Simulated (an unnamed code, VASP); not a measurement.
**Cross-check of ZnSnSb2 between VASP and the unnamed code**

One calculation is typed for both programs; each brings its own data sets. How far apart do they land? The cell is taken from a series of runs on this material, whose earlier steps may have relaxed, scaled, displaced or heated it; both programs get it as it stands.

Main program and level: unnamed code; plane waves, with VASP 6.6.1 beside it; BLYP with D3(BJ).

**1. The starting structure**

The structure is tetragonal, space group I-42d (No. 122). Conventional cell: a = 6.312 Å, b = 6.312 Å, c = 12.686 Å, α = 90.00°, β = 90.00°, γ = 90.00°. Nearest to Zn lie 4 Sb at 2.65 Å. Sn has 4 Sb at 2.83 Å nearest. Sb has 2 Zn at 2.65 Å and 2 Sn at 2.83 Å nearest. Farther neighbours are not listed.

**2. VASP: relaxation of cell and atoms, BLYP with D3(BJ)**

The relaxed volume is the usual yardstick between codes: in a stiff, nearly cubic crystal its relative difference is about their pressure difference at one cell divided by the bulk modulus.

Lines of VASP's logs that name or quote its potential files are left out.

The input, INCAR:

```
SYSTEM = ZnSnSb2
PREC = Accurate
ENCUT = 500
EDIFF = 1E-07
NELM = 120
ISMEAR = 0
SIGMA = 0.1
LREAL = .FALSE.
ALGO = Normal
GGA = B5
ALDAX = 1
AGGAX = 1
AGGAC = 1
ALDAC = 0
IVDW = 12
VDW_S6 = 1
VDW_S8 = 2.6996
VDW_A1 = 0.4298
VDW_A2 = 4.2359
NBANDS = 44
LORBIT = 11
LWAVE = .FALSE.
LCHARG = .FALSE.
ISIF = 3
IBRION = 2
NSW = 80
EDIFFG = -0.005
LASPH = .TRUE.
GGA_COMPAT = .FALSE.
NELMIN = 4
KPAR = 2
```

The input, POSCAR:

```
ZnSnSb2
1.0
   -3.1561790000      3.1561790000      6.3430760000
    3.1561790000     -3.1561790000      6.3430760000
    3.1561790000      3.1561790000     -6.3430760000
Zn Sn Sb
2 2 4
Direct
    0.0000000000      0.0000000000      0.0000000000
    0.7500000000      0.2500000000      0.5000000000
    0.5000000000      0.5000000000      0.0000000000
    0.2500000000      0.7500000000      0.5000000000
    0.6508197491      0.6250000000      0.5258197491
    0.3750000000      0.9008197491      0.0258197491
    0.8750000000      0.3491802509      0.9741802509
    0.0991802509      0.1250000000      0.4741802509
```

The input, KPOINTS:

```
Automatic mesh
0
Gamma
8 8 8
0 0 0
```

PAW data sets: Zn, Sn_d and Sb (PBE family, release 64).

The run is started by

```sh
$ mpirun -np 2 vasp_std
```

Numbers of over 12 decimals in the logs are rounded to 6 here.

The log of the run:

```text
[banner, memory and clock lines left out]
running    2 mpi-ranks, on    1 nodes
 distrk:  each k-point on    1 cores,    2 groups
 distr:  one band on    1 cores,    1 groups

 POSCAR found type information on POSCAR ZnSnSb
 POSCAR found :  3 types and       8 ions
|                                                                             |
|               ----> ADVICE to this user running VASP <----                  |
|                                                                             |
|     You enforced a specific xc type in the INCAR file but a different       |
|     [... a line on the potential file left out ...]
|     I HOPE YOU KNOW WHAT YOU ARE DOING!                                     |
|                                                                             |

 LDA part: xc-table for (Slater(with rela. corr.)+VWN5), standard interpolation
 POSCAR, INCAR and KPOINTS ok, starting setup
 FFT: planning ... GRIDC
 FFT: planning ... GRID_SOFT
 FFT: planning ... GRID
 WAVECAR not read
 entering main loop
       N       E                     dE             d eps       ncg     rms          rms(c)
DAV:   1     0.612931110124E+03    0.61293E+03   -0.31013E+04  5192   0.175E+03
DAV:   2     0.604214922082E+02   -0.55251E+03   -0.54159E+03  5320   0.444E+02
DAV:   3    -0.184739425739E+02   -0.78895E+02   -0.77153E+02  5848   0.165E+02
DAV:   4    -0.222552731081E+02   -0.37813E+01   -0.37615E+01  6192   0.372E+01
DAV:   5    -0.223425400858E+02   -0.87267E-01   -0.87216E-01  6808   0.607E+00    0.680E+00
DAV:   6    -0.218524580347E+02    0.49008E+00   -0.18489E+00  6112   0.189E+01    0.428E+00
DAV:   7    -0.217978595313E+02    0.54599E-01   -0.54222E-01  5732   0.509E+00    0.194E+00
DAV:   8    -0.217938029513E+02    0.40566E-02   -0.49771E-02  6452   0.134E+00    0.499E-01
DAV:   9    -0.217945179109E+02   -0.71496E-03   -0.98770E-03  6852   0.616E-01    0.148E-01
DAV:  10    -0.217947185293E+02   -0.20062E-03   -0.11061E-03  5720   0.228E-01    0.501E-02
DAV:  11    -0.217947753668E+02   -0.56838E-04   -0.17200E-04  6112   0.120E-01    0.206E-02
DAV:  12    -0.217948022678E+02   -0.26901E-04   -0.53437E-05  5496   0.630E-02    0.747E-03
DAV:  13    -0.217948027870E+02   -0.51927E-06   -0.47579E-06  6032   0.261E-02    0.382E-03
DAV:  14    -0.217948035469E+02   -0.75983E-06   -0.15774E-06  5784   0.811E-03    0.108E-03
DAV:  15    -0.217948033032E+02    0.24364E-06   -0.29939E-07  4604   0.477E-03    0.659E-04
DAV:  16    -0.217948033175E+02   -0.14228E-07   -0.42475E-08  3060   0.240E-03
   1 F= -.28177616E+02 E0= -.28177342E+02  d E =-.281776E+02
[...]
2 F= -.28180520E+02 E0= -.28180247E+02  d E =-.290327E-02
[...]
3 F= -.28180715E+02 E0= -.28180443E+02  d E =-.309852E-02
[...]
4 F= -.28181880E+02 E0= -.28181589E+02  d E =-.116494E-02
[...]
5 F= -.28181968E+02 E0= -.28181671E+02  d E =-.125333E-02
[...]
6 F= -.28181969E+02 E0= -.28181671E+02  d E =-.125392E-02
 curvature:  -1.02 expect dE=-0.319E-04 dE for cont linesearch -0.250E-07
 ZBRENT: bracketing found
 ZBRENT: accuracy reached
 trial: gam=-0.02320 g(F)=  0.652E-06 g(S)=  0.307E-04 ort =-0.765E-05 (trialstep = 0.116E+01)
 search vector abs. value=  0.329E-04
 bond charge predicted
       N       E                     dE             d eps       ncg     rms          rms(c)
DAV:   1    -0.217539416846E+02   -0.33288E-02   -0.39974E-03  6092   0.589E-01    0.867E-02
DAV:   2    -0.217538228489E+02    0.11884E-03   -0.56050E-04  6004   0.340E-01    0.404E-02
DAV:   3    -0.217537905466E+02    0.32302E-04   -0.45809E-05  6280   0.736E-02    0.180E-02
DAV:   4    -0.217537821267E+02    0.84199E-05   -0.13885E-05  6892   0.299E-02    0.443E-03
DAV:   5    -0.217537813894E+02    0.73724E-06   -0.30050E-06  5608   0.172E-02    0.207E-03
DAV:   6    -0.217537811713E+02    0.21808E-06   -0.44495E-07  4476   0.657E-03    0.793E-04
DAV:   7    -0.217537811990E+02   -0.27606E-07   -0.70843E-08  2780   0.369E-03
   7 F= -.28181996E+02 E0= -.28181698E+02  d E =-.274537E-04
 trial-energy change:   -0.000027  1 .order   -0.000023   -0.000036   -0.000010
 step:   1.3748(harm=  1.6154)  dis= 0.00029  next Energy=   -28.181997 (dE=-0.284E-04)
 reached required accuracy - stopping structural energy minimisation
```

From OUTCAR (step 2):

```text
ion  position               nearest neighbor table
   1  0.000  0.000  0.000-   5 2.65   6 2.65   7 2.65   8 2.65
   2  0.750  0.250  0.500-   6 2.65   5 2.65   7 2.65   8 2.65
   3  0.500  0.500  0.000-   5 2.83   6 2.83   7 2.83   8 2.83
   4  0.250  0.750  0.500-   6 2.83   5 2.83   8 2.83   7 2.83
   5  0.651  0.625  0.526-   1 2.65   2 2.65   4 2.83   3 2.83
   6  0.375  0.901  0.026-   2 2.65   1 2.65   3 2.83   4 2.83
   7  0.875  0.349  0.974-   1 2.65   2 2.65   4 2.83   3 2.83
   8  0.099  0.125  0.474-   1 2.65   2 2.65   3 2.83   4 2.83

  LATTYP: Found a body centered tetragonal cell.
 ALAT       =     6.3123580000
 C/A-ratio  =     2.0097326546

 Subroutine GETGRP returns: Found  8 space group operations
 (whereof  4 operations were pure point group operations)

The static configuration has the point symmetry S_4 .
 The point group associated with its full space group is D_2d.

 Found     59 irreducible k-points:

   k-points           NKPTS =     59   k-points in BZ     NKDIM =     59   number of bands    NBANDS=     44

   dimension x,y,z NGX =    60 NGY =   60 NGZ =   60
   dimension x,y,z NGXF=   120 NGYF=  120 NGZF=  120

   ENCUT  =  500.0 eV  36.75 Ry    6.06 a.u.  14.14 14.14 14.14*2*pi/ulx,y,z

   NELECT =      72.0000    total number of electrons

 k-points in reciprocal lattice and weights: Automatic mesh
   0.00000000  0.00000000  0.00000000       0.002
   0.12500000 -0.00000000  0.00000000       0.016
   0.25000000 -0.00000000  0.00000000       0.016
   0.37500000  0.00000000  0.00000000       0.016
   0.50000000 -0.00000000  0.00000000       0.008
   0.12500000  0.12500000  0.00000000       0.016
   0.25000000  0.12500000  0.00000000       0.031
   0.37500000  0.12500000  0.00000000       0.031
   0.50000000  0.12500000  0.00000000       0.031
[...]
-0.37500000 -0.37500000  0.37500000       0.004
   0.50000000  0.50000000  0.50000000       0.002

 Edisp (eV)   -6.43136

 average (electrostatic) potential at core
       1 -34.6153       2 -34.6153       3-102.4496       4-102.4496       5 -87.6873
       6 -87.6873       7 -87.6873       8 -87.6873

 E-fermi :   5.2153

 k-point     1 :       0.0000    0.0000    0.0000
  band No.  band energies     occupation
    ...
     33       2.7876      2.00000
     34       4.8865      2.00000
     35       5.1662      1.51264
     36       5.1752      1.42922
     37       5.1752      1.42922
     38       5.9185      0.00000
     39       6.3205      0.00000
     40       7.5097      0.00000
     41       7.5348      0.00000
     42       7.5348      0.00000
    ...

 k-point     2 :       0.1250   -0.0000    0.0000
  band No.  band energies     occupation
    ...
     32       2.7560      2.00000
     33       2.8025      2.00000
     34       3.9609      2.00000
     35       4.9184      1.99997
     36       5.0458      1.98344
     37       5.9114      0.00000
     38       6.1291      0.00000
     39       6.5664      0.00000
     40       7.4416      0.00000
     41       7.5143      0.00000
    ...

 k-point     3 :       0.2500   -0.0000    0.0000
  band No.  band energies     occupation
    ...
     32       2.8167      2.00000
     33       2.9450      2.00000
     34       3.2184      2.00000
     35       4.3414      2.00000
     36       4.7553      2.00000
     37       6.3903      0.00000
     38       6.5432      0.00000
     39       7.0685      0.00000
     40       7.2860      0.00000
     41       7.3605      0.00000
    ...

 Edisp (eV)   -6.42822

  Total      -0.02815    -0.02815     0.01838     0.00000     0.00000     0.00000
  in kB      -0.17949    -0.17949     0.11719     0.00000     0.00000     0.00000
  external pressure =       -0.08 kB  Pullay stress =        0.00 kB

  energy-cutoff  :      500.00
  volume of cell :      251.25
      direct lattice vectors                 reciprocal lattice vectors
    -3.150185426  3.150185426  6.329616798     0.000000000  0.158720816  0.078993724
     3.150185426 -3.150185426  6.329616798     0.158720816  0.000000000  0.078993724
     3.150185426  3.150185426 -6.329616798     0.158720816  0.158720816  0.000000000

 POSITION                                       TOTAL-FORCE (eV/Angst)
 -----------------------------------------------------------------------------------
     -0.00000      0.00000      0.00000         0.000000      0.000000     -0.000000
      0.00000      3.15019      3.16481         0.000000     -0.000000      0.000000
      0.00000      0.00000      6.32962        -0.000000      0.000000      0.000000
      3.15019      0.00000      3.16481        -0.000000     -0.000000      0.000000
      1.57509      1.75267      4.74721         0.000000      0.000521      0.000000
      1.75267     -1.57509      7.91202         0.000521      0.000000      0.000000
      1.39751      4.72528      1.58240        -0.000521     -0.000000      0.000000
      1.57509      1.39751     -1.58240        -0.000000     -0.000521      0.000000
 -----------------------------------------------------------------------------------
    total drift:                                0.000001      0.000001      0.000001

  FREE ENERGIE OF THE ION-ELECTRON SYSTEM (eV)
  ---------------------------------------------------
  free  energy   TOTEN  =       -28.1819962158 eV

  energy  without entropy=      -28.1814000192  energy(sigma->0) =      -28.18169812

 reached required accuracy - stopping structural energy minimisation

 total charge
# of ion       s       p       d       tot
------------------------------------------
    1        0.613   0.473   9.743  10.829
    2        0.613   0.473   9.743  10.829
    3        1.172   1.142   9.989  12.303
    4        1.172   1.142   9.989  12.303
    5        1.167   1.315   0.024   2.506
    6        1.167   1.315   0.024   2.506
    7        1.167   1.315   0.024   2.506
    8        1.167   1.315   0.024   2.506
--------------------------------------------------
tot          8.237   8.489  39.561  56.287

[... 3 further parts left out ...]
```

CONTCAR:

```
ZnSnSb2
   1.00000000000000
    -3.1501854259522606    3.1501854259522606    6.3296167978644835
     3.1501854259522606   -3.1501854259522606    6.3296167978644835
     3.1501854259522606    3.1501854259522606   -6.3296167978644835
  Zn              Sn              Sb
     2     2     4
Direct
     0.0000000000000000    0.0000000000000000    0.0000000000000000
     0.7500000000000000    0.2500000000000000    0.5000000000000000
     0.5000000000000000    0.5000000000000000    0.0000000000000000
     0.2500000000000000    0.7500000000000000    0.5000000000000000
     0.6531856622941409    0.6250000000000000    0.5281856622941409
     0.3750000000000000    0.9031856622941409    0.0281856622941408
     0.8750000000000000    0.3468143377058592    0.9718143377058591
     0.0968143377058592    0.1250000000000000    0.4718143377058592
```

(Continued in part 2 of 2.)

[Lines on the potential files, build, host, timing and source positions are cut from VASP's logs without a mark.]

[Logs are printed without paths, hosts, clocks, repeated set-up lines and the standing remarks that a program may print on its own settings, such as how far it seeks lower states.]

[Hosts, paths, dates, database ids (printed as entryN), source tags and the programs' standing remarks are cut or masked in the printed files.]

[VASP runs that did not converge can be left out without a line of their own.]
